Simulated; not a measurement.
## InAgO$_{2}$: frozen-core PAW against all-electron methods

```yaml
crystal:
  lattice:
    - [1.63840, 0.94593, 6.29263]
    - [-1.63840, 0.94593, 6.29263]
    - [0.00000, -1.89186, 6.29263]
  atoms:
    - { symbol: In, position: [0.50000, 0.50000, 0.50000] }
    - { symbol: Ag, position: [0.00000, 0.00000, 0.00000] }
    - { symbol: O, position: [0.11000, 0.11000, 0.11000] }
    - { symbol: O, position: [0.89000, 0.89000, 0.89000] }
```

Atoms are numbered in the order listed.

The geometry is COD entry 1509397, unchecked; take it as a test cell.

No spin–orbit coupling, which matters for the heavy atoms here.

All numbers are computed: DFT, PBE, PAW with the program's default frozen-core files, scalar-relativistic; DFT, PBE, all-electron LAPW, scalar-relativistic.

For PAW: a Γ-centred 11×11×11 k mesh, Fermi–Dirac smearing of 0.01 eV, cutoff 420 eV, no spin polarisation. LAPW targets a basis error of 0.5 meV/atom. The runs share mesh, smearing and spin set-up. Plane-wave (PAW) pressures include the program's estimate of the Pulay term.

Stress and pressure are positive in compression.

Levels count from the top of the valence band.

PAW results:

| quantity | PAW |
| --- | --- |
| pressure (GPa) | 5.91 |
| stress xx (GPa) | 5.88 |
| stress zz (GPa) | 5.96 |
| force on O3, z (eV/Å) | -0.224 |
| band gap (eV) | 0.366 |
| highest filled level at H2 (eV) | -0.046 |
| lowest empty level at H2 (eV) | 5.231 |
| highest filled level at H0 (eV) | -0.046 |
| lowest empty level at H0 (eV) | 5.231 |
| highest filled level at S2 (eV) | -0.062 |
| lowest empty level at S2 (eV) | 5.486 |

(1) What does all-electron LAPW give for the same quantities?

Answers

(1) 
```json
{"quantity": "pressure (GPa)", "LAPW": "5.92"}
{"quantity": "stress xx (GPa)", "LAPW": "5.87"}
{"quantity": "stress zz (GPa)", "LAPW": "6.02"}
{"quantity": "force on O3, z (eV/Å)", "LAPW": "-0.218"}
{"quantity": "band gap (eV)", "LAPW": "0.370"}
{"quantity": "highest filled level at H2 (eV)", "LAPW": "-0.046"}
{"quantity": "lowest empty level at H2 (eV)", "LAPW": "5.232"}
{"quantity": "highest filled level at H0 (eV)", "LAPW": "-0.046"}
{"quantity": "lowest empty level at H0 (eV)", "LAPW": "5.232"}
{"quantity": "highest filled level at S2 (eV)", "LAPW": "-0.062"}
{"quantity": "lowest empty level at S2 (eV)", "LAPW": "5.487"}
```

Timing: of two timed runs behind this (inputs of 4 atoms), the shorter took 49 s of wall time and the longer 3 min, on one thread (processor not recorded). The program was a development build.
